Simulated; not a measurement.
# TaC (Fm-3m): a series of runs

Aim: see how the results for TaC move with the level of theory and the settings. Levels: BLYP, r2SCAN, HSE03, LDA. Tasks: band structure, elastic constants.

Everything below comes from runs of the program. Logs are shortened: lines on timing, memory, paths and dates and some standing lists are left out, and cuts for length are marked.

## 1. The structure

Symmetry: Fm-3m, No. 225, cubic system. Conventional cell: a = 4.446 Å, b = 4.446 Å, c = 4.446 Å, α = 90.00°, β = 90.00°, γ = 90.00°. Ta (site symmetry m-3m) has 6 C at 2.22 Å as nearest neighbours. C (site symmetry m-3m) is surrounded by 6 Ta at 2.22 Å.

## 2. Band structure, BLYP

Contents of input.yaml:

```yaml
crystal:
  lattice:
    - [0.0, 2.223, 2.223]
    - [2.223, 0.0, 2.223]
    - [2.223, 2.223, 0.0]
  atoms:
    - { symbol: Ta, position: [0.0, 0.0, 0.0] }
    - { symbol: C, position: [0.5, 0.5, 0.5] }
hamiltonian:
  xc: blyp
  pseudopotentials: { kind: paw }
kpoints:
  mp_grid: { grid: [10, 10, 10] }
  band_path:
    path:
      - [[0.0, 0.0, 0.0], [0.5, 0.0, 0.5], [0.5, 0.25, 0.75], [0.375, 0.375, 0.75], [0.0, 0.0, 0.0], [0.5, 0.5, 0.5], [0.625, 0.25, 0.625], [0.5, 0.25, 0.75], [0.5, 0.5, 0.5], [0.375, 0.375, 0.75]]
      - [[0.625, 0.25, 0.625], [0.5, 0.0, 0.5]]
    npoints: 14
scf:
  occupations: { method: fermi_dirac, width: 0.05 }
  n_extra_bands: 6
output:
  forces: true
  stress: true
  eigenvalues: true
  fatbands: false
  write_density: true
  write_potential: true
  elf: true
  volumetric_format: npy
```

Potentials or basis: built-in PAW.

Run with:

```
dft run input.yaml --threads 2 --pin off --max-ram 5632MiB --backend cpu --events-out ev --progress --plain --runs-dir out
```

What it wrote:

```text
Warning: RAYON_NUM_THREADS=2 ignored (pool sized by the plan → 2); use --threads N
scf.n_extra_bands = 6 over 9 filled bands (N_el = 17.0): the run solves 15 bands
Engine: dft, aarch64-unknown-linux-gnu
Pseudopotentials: kind: paw
Pseudopotential: Ta, paw, valence charge 13, recommended cutoff 420 eV (normal), Ta.paw
Pseudopotential: C, paw, valence charge 4, recommended cutoff 420 eV (normal), C.paw
Functional definition: BLYP
  parameter beta = 0.0042
  parameter a = 0.04918
  parameter b = 0.132
  parameter c = 0.2533
  parameter d = 0.349
  exchange = b88_x(beta = beta)
  correlation = lyp_c(a = a, b = b, c = c, d = d)
Crystal: 2 atoms, lattice volume = 21.971 Å³
Basis set: ecut = 420 eV, 411 PW (Γ), exchange–correlation on 48×48×48 points (8 copies of the dense FFT grid, shifted against one another)
Bands: 15, of which v1, the nominal top of the filled ones, is band 9 counted from 1 (8 counted from 0)
Symmetry: 48 space group operations
Space group: Fm-3m (ITA 225), of the structure as read, at distance tolerance 2.8e-5 Å
k-points: 47 of 1000
Non-local potential: Ta, projectors of the file, l = 0: 3, l = 1: 2, l = 2: 2, l = 3: 1
Non-local potential: C, projectors of the file, l = 0: 2, l = 1: 2, l = 2: 1
PAW form: soft (Blöchl's): semilocal exchange-correlation on the pseudo side does not see the compensation charge
PAW frozen core: Ta, regenerated for the run's functional, and the local potential with it (the file was generated under x = pbe(κ = 0.804, μ = 0.2195149727645171), c = pbe(β = 0.06672455060314922))
PAW frozen core: C, regenerated for the run's functional, and the local potential with it (the file was generated under x = pbe(κ = 0.804, μ = 0.2195149727645171), c = pbe(β = 0.06672455060314922))
PAW one-centre angular grid: Ta, 590 points (default); XC on 64 Gauss nodes
PAW one-centre angular grid: C, 110 points (default); XC on 64 Gauss nodes
Initial density: superposition of atomic densities (neutral atoms: chi_scale 0, normalization atom), corrected by the library's trained network
Initial wavefunctions: pseudopotential atomic-orbital guess
Functional: x = b88, c = lyp
SCF iter   1: F=—  HF=-10208.920723 eV  |F-HF|=—  |Δ(HF+E_count)|=         —  Δρ=2.23e-2  dr2=1.18e-1  ethr=1.77e-3  ⟨swp⟩=6.0  Hψ=3865  notcnv=0  defer=1
preconditioner: auto → none  [metal: Δε(μ)=0.084 eV  Ē_g=12.536 eV  σ=0.050 eV  W_gap=0.39  n_scr=8 (ndim 8)  ℏωp=23.8 eV  f_vac=0.000  D(μ)=0.36/eV (n_scr^D=0)  sad-step TF]
SCF iter   2: F=—  HF=-10208.902979 eV  |F-HF|=—  |Δ(HF+E_count)|=   1.77e-2  Δρ=1.45e-2  dr2=5.35e-2  ethr=6.93e-4  ⟨swp⟩=1.1  Hψ=1092  notcnv=0  defer=16
SCF iter   3: F=—  HF=-10208.889278 eV  |F-HF|=—  |Δ(HF+E_count)|=   1.37e-2  Δρ=1.06e-3  dr2=2.01e-4  ethr=3.15e-4  ⟨swp⟩=2.1  Hψ=1041  notcnv=0  defer=52
SCF iter   4: F=—  HF=-10208.889286 eV  |F-HF|=—  |Δ(HF+E_count)|=   7.73e-6  Δρ=1.60e-4  dr2=5.23e-6  ethr=1.18e-6  ⟨swp⟩=2.1  Hψ=850  notcnv=0  defer=53
SCF iter   5: F=—  HF=-10208.889285 eV  |F-HF|=—  |Δ(HF+E_count)|=   1.07e-6  Δρ=2.12e-5  dr2=4.42e-8  ethr=3.08e-8  ⟨swp⟩=2.4  Hψ=905  notcnv=0  defer=53
SCF iter   6: F=-10208.889285 eV  HF=-10208.889285 eV  |F-HF|=3.46e-11  |Δ(HF+E_count)|=   8.10e-8  Δρ=1.35e-6  dr2=2.45e-10  ethr=2.60e-10  ⟨swp⟩=9.3  Hψ=4196  notcnv=0
SCF 1 converged in 6 iterations: F = -10208.889285 eV  dr2 = 2.45e-10
NSCF: frozen V_eff on 142 k-points
SCF converged after 6 iterations
Free energy (F): -10208.889285 eV
Harris-Foulkes:  -10208.889285 eV  (|F-HF|=3.46e-11)
Internal energy: -10208.886975 eV  (E = F + TS)
E sigma→0 (E₀):  -10208.888130 eV
Entropy (-TS):   -0.002310 eV (-1.155 meV/atom)
Fermi energy:    20.585445 eV
--- Per-component energies (eV) ---
  E_band       = -54.311188
  E_kinetic    = 459.842450
  E_local      = -552.956023  (includes V_loc(G=0)·N_el)
  E_nonlocal   = 41.872463
  E_hartree    = 188.850562
  E_xc         = -264.083599
  E_vxc        = -260.694952  (∫ρ·V_xc dr)
  E_paw        = -8525.551309  (= ΣΔE_a)
  E_vpaw       = -120.076278  (= ΣTr[D̂ρ^β])
  E_aug_tail   = 0.000162  (compensation charges beyond the density's cutoff)
  E_ewald      = -1557.098026
  E_core_change = 0.236346  (= ΣΔE_core)
  E_smearing   = -0.002310  (= −TS)
  E_closure    = 0.000000  (closes the sum)
  Σ components = -10208.889285   (vs F -10208.889285, Δ=0.00e0)
--- Forces (eV/Å), atoms counted from 1 ---
  atom   1  Ta    -0.00000000     0.00000000     0.00000000
  atom   2  C      0.00000000    -0.00000000     0.00000000
  max |Σ_I F_I| component: 6.25e-30 eV/Å
--- Stress (GPa, compression-positive) ---
       17.192111      -0.000000       0.000000
       -0.000000      17.192111       0.000000
       -0.000000       0.000000      17.192111
  P = ⅓ Tr σ = 17.1921 GPa (171.921 kbar)
--- Band table (eV; the first three rows and the last of 47) ---
  k-point 0: bands = ["-48.2163", "-14.4900", "-14.4900", "-14.4900", "5.9294", "19.3152", "19.3152", "19.3152", "20.0999", "20.0999", "20.0999", "21.2882", "21.2882", "27.3993", "31.0106"]
  k-point 1: bands = ["-48.2118", "-14.5625", "-14.4973", "-14.4973", "6.2062", "18.1133", "18.5232", "18.5232", "19.8427", "19.8427", "20.7641", "22.8882", "22.8882", "27.9107", "31.6814"]
  k-point 2: bands = ["-48.2000", "-14.7477", "-14.5162", "-14.5162", "6.9831", "16.3492", "17.1050", "17.1050", "20.5420", "20.5420", "21.3747", "25.1845", "25.1845", "28.9805", "33.2173"]
  k-point 46: bands = ["-48.1532", "-14.9955", "-14.8762", "-14.7501", "8.6985", "15.6247", "15.7628", "15.8296", "21.3067", "23.0996", "24.6494", "25.4924", "27.0797", "32.4359", "33.5464"]
```

It took 1.5 s on 2 threads of Arm Neoverse V1, shared host; peak memory 0.29 GiB.

Results:

* Free energy: -10208.8893 eV
* Pressure: 17.2 GPa
* Band gap on the k mesh: none (metal or under the smearing width)

Levels at the corners of the path, in eV from the Fermi level:
```
point  band 5  band 6  band 7  band 8  band 9  band 10  band 11  band 12
    Γ  -14.66   -1.27   -1.27   -1.27   -0.49    -0.49    -0.49     0.70
    X  -12.68   -4.42   -4.38   -1.70   -1.70     2.63     4.05     4.05
    W  -11.78   -5.23   -4.82   -4.82    1.65     1.65     4.07     5.07
    K  -11.89   -5.75   -4.72   -3.80   -0.52     3.14     3.96     6.31
    Γ  -14.66   -1.27   -1.27   -1.27   -0.49    -0.49    -0.49     0.70
    L  -10.29   -8.56   -5.46   -5.46    2.70     2.70     3.70     5.80
    U  -11.89   -5.75   -4.72   -3.80   -0.52     3.14     3.96     6.31
    W  -11.78   -5.23   -4.82   -4.82    1.65     1.65     4.07     5.07
    L  -10.29   -8.56   -5.46   -5.46    2.70     2.70     3.70     5.80
    K  -11.89   -5.75   -4.72   -3.80   -0.52     3.14     3.96     6.31
    U  -11.89   -5.75   -4.72   -3.80   -0.52     3.14     3.96     6.31
    X  -12.68   -4.42   -4.38   -1.70   -1.70     2.63     4.05     4.05
```

Caveat: so large a pressure means that the cell lies far from this level's equilibrium, or that cutoff or potentials fall short; the pressure holds a Pulay correction of +0.3 GPa for the finite cutoff; spin-orbit coupling is left out, which moves the levels of the heavy elements; the PAW data sets come from PBE, with cores solved anew for the run's functional, which leaves a small shift of forces and pressure.

## 3. Band structure, r2SCAN

Changes to input.yaml since step 2:

```diff
@@ -9,3 +9,3 @@
 hamiltonian:
-  xc: blyp
+  xc: r2scan
   pseudopotentials: { kind: paw }
@@ -25,3 +25,3 @@
   eigenvalues: true
-  fatbands: false
+  fatbands: true
   write_density: true
```

Potentials or basis: built-in PAW.

Run with:

```
dft run input.yaml --threads 2 --pin off --max-ram 5632MiB --backend cpu --events-out ev --progress --plain --runs-dir out
```

What it wrote:

```text
Warning: RAYON_NUM_THREADS=2 ignored (pool sized by the plan → 2); use --threads N
scf.n_extra_bands = 6 over 9 filled bands (N_el = 17.0): the run solves 15 bands
[... 2 set-up lines as earlier in the session ...]
Pseudopotential: Ta, paw, valence charge 13, recommended cutoff 500 eV (meta_gga), Ta.paw
Pseudopotential: C, paw, valence charge 4, recommended cutoff 500 eV (meta_gga), C.paw
Functional definition: r2SCAN
  parameter k0 = 0.174
  parameter k1 = 0.065
  parameter a1 = 4.9479
  exchange = r2scan_x(k0 = k0, k1 = k1, a1 = a1)
  correlation = r2scan_c
Crystal: 2 atoms, lattice volume = 21.971 Å³
Basis set: ecut = 500 eV, 537 PW (Γ), exchange–correlation on 96×96×96 points (64 copies of the dense FFT grid, shifted against one another)
Bands: 15, of which v1, the nominal top of the filled ones, is band 9 counted from 1 (8 counted from 0)
[... 2 set-up lines as earlier in the session ...]
k-points: 47 of 1000
[... 3 set-up lines as earlier in the session ...]
PAW frozen core: Ta, regenerated for the run's functional (the file was generated under x = pbe(κ = 0.804, μ = 0.2195149727645171), c = pbe(β = 0.06672455060314922))
PAW frozen core: C, regenerated for the run's functional (the file was generated under x = pbe(κ = 0.804, μ = 0.2195149727645171), c = pbe(β = 0.06672455060314922))
PAW one-centre angular grid: Ta, 590 points (default); XC on 160 Gauss nodes
PAW one-centre angular grid: C, 302 points (default); XC on 239 of its mesh's 2573 points in the sphere
[... 1 set-up line as earlier in the session ...]
[... 14 lines left out ...]
SCF converged after 8 iterations
Free energy (F): -10197.374300 eV
Harris-Foulkes:  -10197.374300 eV  (|F-HF|=4.87e-9)
Internal energy: -10197.372036 eV  (E = F + TS)
E sigma→0 (E₀):  -10197.373168 eV
Entropy (-TS):   -0.002264 eV (-1.132 meV/atom)
Fermi energy:    20.180974 eV
--- Per-component energies (eV) ---
  E_band       = -76.832809
  E_kinetic    = 458.843679
  E_local      = -549.205256  (includes V_loc(G=0)·N_el)
  E_nonlocal   = 40.873507
  E_hartree    = 187.617570
  E_xc         = -253.677139
  E_vxc        = -289.543152  (∫ρ·V_xc dr)
  E_paw        = -8523.945401  (= ΣΔE_a)
  E_vpaw       = -127.459033  (= ΣTr[D̂ρ^β])
  E_aug_tail   = 0.000085  (compensation charges beyond the density's cutoff)
  E_vtau       = 14.421914  (kinetic-family band-sum trace: ∫τ·v_τ [+ j·A + Jᵃ·Aᵃ] dr)
  E_ewald      = -1557.098026
  E_core_change = -0.781054  (= ΣΔE_core)
  E_smearing   = -0.002264  (= −TS)
  E_closure    = 0.000000  (closes the sum)
  Σ components = -10197.374300   (vs F -10197.374300, Δ=0.00e0)
--- Forces (eV/Å), atoms counted from 1 ---
  atom   1  Ta    -0.00000000     0.00000000     0.00000000
  atom   2  C      0.00000000    -0.00000000     0.00000000
  max |Σ_I F_I| component: 6.90e-30 eV/Å
--- Stress (GPa, compression-positive) ---
        3.640374      -0.000000       0.000000
       -0.000000       3.640374       0.000000
        0.000000       0.000000       3.640374
  P = ⅓ Tr σ = 3.6404 GPa (36.404 kbar)
--- Band table (eV; the first three rows and the last of 47) ---
  k-point 0: bands = ["-50.5295", "-16.1281", "-16.1281", "-16.1281", "4.4606", "18.8544", "18.8544", "18.8544", "19.5816", "19.5816", "19.5816", "20.8653", "20.8653", "27.3036", "30.7237"]
  k-point 1: bands = ["-50.5246", "-16.2054", "-16.1356", "-16.1356", "4.7488", "17.5166", "17.9452", "17.9452", "19.3943", "19.3943", "20.3314", "22.5456", "22.5456", "27.8625", "31.4291"]
  k-point 2: bands = ["-50.5116", "-16.4028", "-16.1550", "-16.1550", "5.5576", "15.6110", "16.4414", "16.4414", "20.1425", "20.1425", "20.9751", "24.9751", "24.9751", "29.0110", "33.0442"]
  k-point 46: bands = ["-50.4603", "-16.6603", "-16.5346", "-16.4033", "7.3524", "14.8563", "14.9381", "14.9414", "20.9015", "22.8466", "24.5024", "25.3112", "26.9188", "32.8222", "33.6186"]
```

bands.tsv:

```text
# k_distance	band_0	band_1	band_2	band_3	band_4	band_5	band_6	band_7	band_8	band_9	band_10	band_11	band_12	band_13	band_14
# fermi_ev = 20.180974
# lock_threshold_ev = 1e-12
[... 155 lines left out ...]
8.928994	-70.641290	-36.969425	-36.589903	-36.566606	-13.565111	-4.985727	-4.756881	-2.290997	-1.910869	3.176890	4.225624	4.313747	7.366620	8.913011	12.837033
8.964684	-70.641284	-36.973746	-36.582372	-36.569163	-13.597921	-4.973154	-4.704456	-2.156473	-1.937626	2.979690	4.262316	4.312282	7.385731	8.800899	12.848166
9.000373	-70.641292	-36.976857	-36.576915	-36.571005	-13.621551	-4.963980	-4.668395	-2.052992	-1.953883	2.831324	4.288631	4.310952	7.397551	8.720925	12.856466
9.036062	-70.641285	-36.978716	-36.573581	-36.572093	-13.635796	-4.958390	-4.647385	-1.987473	-1.962389	2.738881	4.304484	4.310076	7.403730	8.673159	12.861612
9.071751	-70.641284	-36.979338	-36.572464	-36.572464	-13.640558	-4.956514	-4.640496	-1.965005	-1.965005	2.707415	4.309767	4.309767	7.405614	8.657294	12.863347
```

Wall time 3.2 s (2 threads of Arm Neoverse V1, shared host); peak memory 0.36 GiB.

What came out:

```yaml
Free_energy: -10197.3743 eV
Pressure: 3.6 GPa
Band_gap_on_the_k_mesh: none (metal or under the smearing width)
```

Levels at the corners of the path, in eV from the Fermi level:
```tsv
point	band 4	band 5	band 6	band 7	band 8	band 9	band 10	band 11	band 12	band 13
Γ	-36.31	-15.72	-1.33	-1.33	-1.33	-0.60	-0.60	-0.60	0.68	0.68
X	-36.57	-13.64	-4.96	-4.64	-1.96	-1.96	2.71	4.31	4.31	7.41
W	-36.59	-12.72	-5.61	-5.28	-5.28	1.73	1.73	4.32	5.32	6.61
K	-36.51	-12.83	-6.19	-5.21	-4.12	-0.58	3.34	4.22	6.54	6.67
Γ	-36.31	-15.72	-1.33	-1.33	-1.33	-0.60	-0.60	-0.60	0.68	0.68
L	-36.39	-11.23	-9.13	-5.83	-5.83	2.90	2.90	3.99	5.70	10.45
U	-36.51	-12.83	-6.19	-5.21	-4.12	-0.58	3.34	4.22	6.54	6.67
W	-36.59	-12.72	-5.61	-5.28	-5.28	1.73	1.73	4.32	5.32	6.61
L	-36.39	-11.23	-9.13	-5.83	-5.83	2.90	2.90	3.99	5.70	10.45
K	-36.51	-12.83	-6.19	-5.21	-4.12	-0.58	3.34	4.22	6.54	6.67
U	-36.51	-12.83	-6.19	-5.21	-4.12	-0.58	3.34	4.22	6.54	6.67
X	-36.57	-13.64	-4.96	-4.64	-1.96	-1.96	2.71	4.31	4.31	7.41
```

Caveat: spin-orbit coupling is left out, which moves the levels of the heavy elements; the PAW data sets come from PBE, with cores solved anew for the run's functional, which leaves a small shift of forces and pressure.

## 4. Band structure, HSE03

Changes to input.yaml since step 3:

```diff
@@ -9,6 +9,6 @@
 hamiltonian:
-  xc: r2scan
+  xc: { exchange: pbe, correlation: pbe, exx: { coeff: 0.25, omega: 0.3 } }
   pseudopotentials: { kind: paw }
 kpoints:
-  mp_grid: { grid: [10, 10, 10] }
+  mp_grid: { grid: [5, 5, 5] }
   band_path:
@@ -17,3 +17,3 @@
       - [[0.625, 0.25, 0.625], [0.5, 0.0, 0.5]]
-    npoints: 14
+    npoints: 4
 scf:
@@ -25,6 +25,2 @@
   eigenvalues: true
-  fatbands: true
-  write_density: true
-  write_potential: true
-  elf: true
-  volumetric_format: npy
+  fatbands: false
```

Run with:

```
dft run input.yaml --threads 2 --pin off --max-ram 5632MiB --backend cpu --events-out ev --progress --plain --runs-dir out
```

Wall time 55 s (2 threads of Arm Neoverse V2, shared host); peak memory 0.6 GiB.

It converged, with:

```yaml
Free_energy: -10185.1240 eV
Pressure: 1.1 GPa
Band_gap_on_the_k_mesh: none (metal or under the smearing width)
```

Levels at the corners of the path, in eV from the Fermi level:
```
point  band 6  band 7  band 8  band 9  band 10  band 11
    Γ   -1.46   -1.46   -1.46   -0.78    -0.78    -0.78
    X   -5.48   -5.05   -2.27   -2.27     2.94     4.69
    W   -6.09   -5.80   -5.80    1.81     1.81     4.71
    K   -6.75   -5.74   -4.50   -0.68     3.64     4.55
    Γ   -1.46   -1.46   -1.46   -0.78    -0.78    -0.78
    L   -9.90   -6.31   -6.31    3.18     3.18     4.28
    U   -6.75   -5.74   -4.50   -0.68     3.64     4.55
    W   -6.09   -5.80   -5.80    1.81     1.81     4.71
    L   -9.90   -6.31   -6.31    3.18     3.18     4.28
    K   -6.75   -5.74   -4.50   -0.68     3.64     4.55
    U   -6.75   -5.74   -4.50   -0.68     3.64     4.55
    X   -5.48   -5.05   -2.27   -2.27     2.94     4.69
```

Caveat: the k mesh is coarse (spacing up to 0.49 Å⁻¹), so the values aren't converged, least of all with exact exchange; spin-orbit coupling is left out, which moves the levels of the heavy elements; the PAW data sets come from PBE, with cores solved anew for the run's functional, which leaves a small shift of forces and pressure; the thresholds are loose for stress.

## 5. Elastic constants, LDA

Contents of input.yaml:

```yaml
crystal:
  lattice:
    - [0.0, 2.223, 2.223]
    - [2.223, 0.0, 2.223]
    - [2.223, 2.223, 0.0]
  atoms:
    - { symbol: Ta, position: [0.0, 0.0, 0.0] }
    - { symbol: C, position: [0.5, 0.5, 0.5] }
hamiltonian:
  xc: lda
  pseudopotentials: { kind: paw }
kpoints:
  mp_grid: { grid: [7, 7, 7] }
scf:
  occupations: { method: fermi_dirac, width: 0.05 }
output:
  forces: true
  stress: true
elastic:
  mode: relaxed_ion
  stencil: two_point
```

Run with:

```
dft run input.yaml --threads 2 --pin off --max-ram 5632MiB --backend cpu --events-out ev --progress --plain --runs-dir out
```

Wall time 2.2 s (2 threads of Arm Neoverse V2, shared host); peak memory 0.29 GiB.

It converged, with:

| Item | Value |
| --- | --- |
| Free energy | -9926.9672 eV |
| Pressure | -7.5 GPa |
| Band gap on the k mesh | none (metal or under the smearing width) |
| Elastic constants C11, C12, C44 | 761, 111, 160 GPa |
| Voigt bulk modulus | 327 GPa |

Levels at points of the mesh, in eV from the Fermi level:
```
           k point  band 5  band 6  band 7  band 8  band 9  band 10  band 11  band 12  band 13
(0.00, 0.00, 0.00)  -14.62   -1.33   -1.33   -1.33   -0.39    -0.39    -0.39     0.69     0.69
```

Elastic tensor in Voigt notation (GPa, in the Cartesian axes of the cell as first typed):
```
761 111 111   0   0   0
111 761 111   0   0   0
111 111 761   0   0   0
  0   0   0 160   0   0
  0   0   0   0 160   0
  0   0   0   0   0 160
```

Caveat: the cell is more than 3 GPa from zero pressure, which shifts response properties; elastic constants of metals need much finer meshes, so these are rough; the pressure holds a Pulay correction of +0.4 GPa for the finite cutoff; the PAW data sets come from PBE, with cores solved anew for the run's functional, which leaves a small shift of forces and pressure.

## 6. The runs side by side

```tsv
task	level	k mesh	cutoff (eV)	points for each segment of the path	atoms under strain	mesh quality	gap on the mesh (eV)	pressure (GPa)
band structure	BLYP	10 × 10 × 10	420	14	-	not flagged	none	17.2
band structure	r2SCAN	10 × 10 × 10	500	14	-	not flagged	none	3.6
band structure	HSE03	5 × 5 × 5	420	4	-	coarse	none	1.1
elastic constants	LDA	7 × 7 × 7	420	-	relaxed	not flagged	none	-7.5
```

Alike in all rows: potentials or basis built-in PAW; no spin polarisation; cell as given; smearing fermi-dirac 0.05 eV.

Caveats: some runs use coarse meshes; the PAW data sets come from PBE, with cores solved anew for the run's functional, which leaves a small shift of forces and pressure; spin-orbit coupling is left out, which moves the levels of the heavy elements (some runs); so large a pressure means that the cell lies far from this level's equilibrium, or that cutoff or potentials fall short (some runs); the thresholds are loose for stress (some runs); the cell is more than 3 GPa from zero pressure, which shifts response properties (some runs); elastic constants of metals need much finer meshes, so these are rough (some runs).

Absolute energies hang on the potentials; compare differences alone.
